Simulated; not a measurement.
A first try at a single point of LuN (distorted cell), using the Python package of the program (0.2.0).

Contents of `POSCAR_lun`:
```text
LuN
1.0
   0.00864000    2.37325000    2.32906000
   2.36658000    0.00279000    2.33491000
   2.38384000    2.39636000   -0.01448000
Lu N
1 1
Direct
   0.00367000    0.00311000    0.98898000
   0.50085000    0.49844000    0.49535000
```

The script, `scf_lun.py`:
```python
"""SCF run for LuN, atoms off their sites."""

from pathlib import Path
import sys

import dft as az
from ase.io import read
import numpy as np
from pymatgen.core import Structure


def main() -> None:
    atoms = read("POSCAR_lun", format="vasp")
    structure = az.Crystal.from_ase(atoms)

    # functional, basis and sampling
    model = (
        structure.calculation()
        .pseudopotentials("paw")
        .functional("pbesol", dispersion="d3bjatm")
        .basis(21 * az.Ha)
        .occupations("fixed")
        .kpoints(4, 4, 4, center="gamma")
        .density_of_states(energy_step=0.1, method="tetrahedron", nscf_kmesh_spacing=0.36)
        .band_table()
        .populations()
        .bader_charges()
    )
    try:
        out = model.run(threads=1)
    except az.NonConvergedError as error:
        sys.exit(f"no convergence: {error}")
    except az.RefusalError as error:
        sys.exit(f"input refused: {error}")
    data = out.report

    energy = data["free_energy_ev"]
    print("LuN: {:.6f} eV = {:.6f} Ry = {:.6f} Ha".format(energy, energy / 13.605693, energy / 27.211386))
    print("Fermi level {:.4f} eV, {} k-points, {} symmetry operations".format(data["fermi_energy_ev"], data["n_kpoints"], data["n_symmetry_ops"]))

    final = Structure(out.lattice.cell_ang, [s.symbol for s in out.lattice.sites], [s.position_frac for s in out.lattice.sites])
    print(final)

    dos = out.density_of_states()
    energy = np.asarray(dos.energies_ev) - dos.fermi_ev
    top = min(levels[-1] for levels in data["eigenvalues_ev"]) - dos.fermi_ev  # the computed bands end here
    total = np.asarray(dos.spin_summed_g_bin_mean_per_ev)
    print("E - E_F (eV)   states/eV")
    for e in np.arange(-10, min(8, top), 0.5):
        print(f"{e:8.1f} {np.interp(e, energy, total):12.3f}")

    # direct or indirect, as far as the mesh can tell
    levels = np.array(data["eigenvalues_ev"])
    filled = round(data["n_electrons"] / 2)
    top, bottom = levels[:, filled - 1], levels[:, filled]
    print("top of band", filled, "at k =", data["kpoints_frac"][top.argmax()], f"{top.max():.4f} eV")
    print("bottom of band", filled + 1, "at k =", data["kpoints_frac"][bottom.argmin()], f"{bottom.min():.4f} eV")
    print(f"gap by band count {bottom.min() - top.max():.3f} eV, least direct gap {(bottom - top).min():.3f} eV")

    files = Path(out.write_results("tables"))
    print((files / "populations.tsv").read_text())

    charges = out.bader_charges()
    for atom in charges.atoms:
        print(f"Bader charge {atom.symbol:2s} {atom.partial_charge_e:+.3f} e")


if __name__ == "__main__":
    main()
```

```console
$ python scf_lun.py
RunWarning: iter 1: σ=0 fill of 15 bands saw a band overlap (occupied 17.2309 eV > unoccupied 16.6849 eV) — on an unconverged iterate often a transient of an unconverged empty band; one that stands [...]
RunWarning: the bands overlap at the fill by count (15 filled at each k-point of a channel): the highest filled level, 17.131254 eV at k-index 0, stands 0.4444 eV over the lowest empty one, 16.686815 [...]
RunWarning: the bands of the NSCF analysis pass on 172 k-points overlap at the fill by count (15 filled at each k-point of a channel): the highest filled level, 17.131254 eV at k-index 0, stands [...]
LuN: -14994.352382 eV = -1102.064583 Ry = -551.032291 Ha
Fermi level 17.1313 eV, 36 k-points, 1 symmetry operations
Full Formula (Lu1 N1)
Reduced Formula: LuN
abc   :   3.325193   3.324532   3.380154
angles:  60.025263  59.680452  60.371210
pbc   :       True       True       True
Sites (2)
  #  SP          a        b        c
---  ----  -------  -------  -------
  0  Lu    0.00367  0.00311  0.98898
  1  N     0.50085  0.49844  0.49535
E - E_F (eV)   states/eV
   -10.0        0.000
    -9.5        0.000
    -9.0        0.000
    -8.5        0.000
    -8.0        0.000
    -7.5        0.000
    -7.0        0.000
    -6.5        0.000
    -6.0        0.000
    -5.5        0.000
    -5.0        0.429
    -4.5        1.530
    -4.0        1.954
    -3.5       31.602
    -3.0        2.173
    -2.5        3.606
    -2.0        2.906
    -1.5        1.403
    -1.0        0.744
    -0.5        0.116
     0.0        0.021
     0.5        0.085
     1.0        0.182
     1.5        0.272
     2.0        0.359
     2.5        0.541
     3.0        0.742
top of band 15 at k = [0.0, 0.0, 0.0] 17.1313 eV
bottom of band 16 at k = [-0.5, -0.5, 0.0] 16.6868 eV
gap by band count -0.444 eV, least direct gap 0.299 eV
# site	symbol	l	j	q
# orbitals = lowdin
# n_electrons = 30.000000
# spilling = 0.001640
# projection_atom_Lu: [Kr 4d10] 4f14 5s2 5p6 5d1 6s2
0	Lu	0_5S	-	1.967648
0	Lu	0_6S	-	0.367369
0	Lu	1_5P	-	5.975262
0	Lu	2_5D	-	2.015346
0	Lu	3_4F	-	13.976698
1	N	0_2S	-	1.446365
1	N	1_2P	-	4.202097

Bader charge Lu +1.848 e
Bader charge N  -1.848 e
```
(Warnings from the package without file and line, shortened.)

The script ran to its end, but the result can't be trusted. Why?

The fault: fixed occupations, though the bands overlap at this level of theory. The change:

```diff
--- before
+++ after
@@ -21,3 +21,3 @@
         .basis(21 * az.Ha)
-        .occupations("fixed")
+        .occupations("fermi_dirac", width=0.1)
         .kpoints(4, 4, 4, center="gamma")
```

The mended script runs so:

```console
$ python scf_lun.py
LuN: -14994.383435 eV = -1102.066865 Ry = -551.033433 Ha
Fermi level 16.8650 eV, 36 k-points, 1 symmetry operations
Full Formula (Lu1 N1)
Reduced Formula: LuN
abc   :   3.325193   3.324532   3.380154
angles:  60.025263  59.680452  60.371210
pbc   :       True       True       True
Sites (2)
  #  SP          a        b        c
---  ----  -------  -------  -------
  0  Lu    0.00367  0.00311  0.98898
  1  N     0.50085  0.49844  0.49535
E - E_F (eV)   states/eV
   -10.0        0.000
    -9.5        0.000
    -9.0        0.000
    -8.5        0.000
    -8.0        0.000
    -7.5        0.000
    -7.0        0.000
    -6.5        0.000
    -6.0        0.000
    -5.5        0.000
    -5.0        0.198
    -4.5        0.765
    -4.0        1.889
    -3.5        2.467
    -3.0        7.707
    -2.5        2.110
    -2.0        3.775
    -1.5        1.771
    -1.0        1.097
    -0.5        0.280
     0.0        0.015
     0.5        0.046
     1.0        0.128
     1.5        0.228
     2.0        0.313
     2.5        0.436
     3.0        0.648
     3.5        0.822
top of band 15 at k = [0.0, 0.0, 0.0] 17.0335 eV
bottom of band 16 at k = [-0.5, -0.5, 0.0] 16.6920 eV
gap by band count -0.341 eV, least direct gap 0.386 eV
# site	symbol	l	j	q
# orbitals = lowdin
# n_electrons = 30.000000
# spilling = 0.001564
# projection_atom_Lu: [Kr 4d10] 4f14 5s2 5p6 5d1 6s2
0	Lu	0_5S	-	1.967601
0	Lu	0_6S	-	0.364244
0	Lu	1_5P	-	5.974569
0	Lu	2_5D	-	2.055478
0	Lu	3_4F	-	13.970964
1	N	0_2S	-	1.450004
1	N	1_2P	-	4.170207

Bader charge Lu +1.825 e
Bader charge N  -1.825 e
```

Absolute energies stand on the zero of these potentials, so only differences at equal settings mean something. A total without «per atom» is that of the cell as typed. Dispersion corrections can be off by several per cent in the lattices of metals, and by several GPa in the pressure at a fixed cell. For a metal this mesh is far too coarse, so the numbers only illustrate the procedure. Only differences from the Fermi energy are physical; the zero of the scale is a convention. A gap by band count of zero or less means overlapping bands, a metal. The cell is a database structure, distorted on purpose. Gaps and levels are Kohn-Sham values on a finite set of k-points, without spin-orbit coupling. The computed bands are complete only to about 3.6 eV above the Fermi level; beyond that the density of states is undercounted. Timing: 12 s on 1 thread of Intel(R) Xeon(R) 6975P-C (Granite Rapids), with other jobs on the host, peak memory 0.49 GiB.
